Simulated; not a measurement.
**Two states of NaYbS2**

```
Yb S Na
1.0
     1.93126    1.11501    6.51343
    -3.86251    2.23002   13.02685
     0.00000   -2.23002    6.51343
Yb S Na
2 4 2
Direct
  0.00000 0.00000 0.00000
  0.00000 0.50000 0.00000
  0.25723 0.12862 0.25723
  0.25723 0.62862 0.25723
  0.74277 0.37139 0.74277
  0.74277 0.87138 0.74277
  0.50000 0.25000 0.50000
  0.50000 0.75000 0.50000
```

Level: PBE, with U_eff = 5.95 eV on Yb f (all-electron-ortho-atomic projectors); 420 eV; 6×3×6 Γ-centred mesh; fermi-dirac occupations (width 0.1 eV); the program, fixed geometry. The cell carries a charge of +2 e on a uniform background.

State A: Yb1 down, Yb2 up (collinear spin). State B: Yb1 up, Yb2 up (collinear spin).

Q: Compare the two self-consistent states.

A: State B is lower by 1.3 meV an atom at zero smearing. So small a gap isn't resolved on this mesh where a state is a metal.

```
state  free energy (meV/atom)  largest moment in a small sphere (μB)  net moment (μB/cell)  gap on mesh (eV)  pressure (GPa)  largest force (eV/Å)
    A                     0.9                                   0.96                  0.00             metal             n/a                  0.15
    B                     0.0                                   0.95                  1.48             metal             n/a                  0.16
```

Origin: a database entry at a rescaled volume. Caveats: another magnetic order, which this cell may not hold, can open a gap; the k mesh is coarse if the cell is a metal; charged cell with a uniform background.

Of two timed runs behind this (inputs of 8 atoms), the shorter took 96 s of wall time and the longer 5.8 min, on one thread (processor not recorded). The program was a development build.
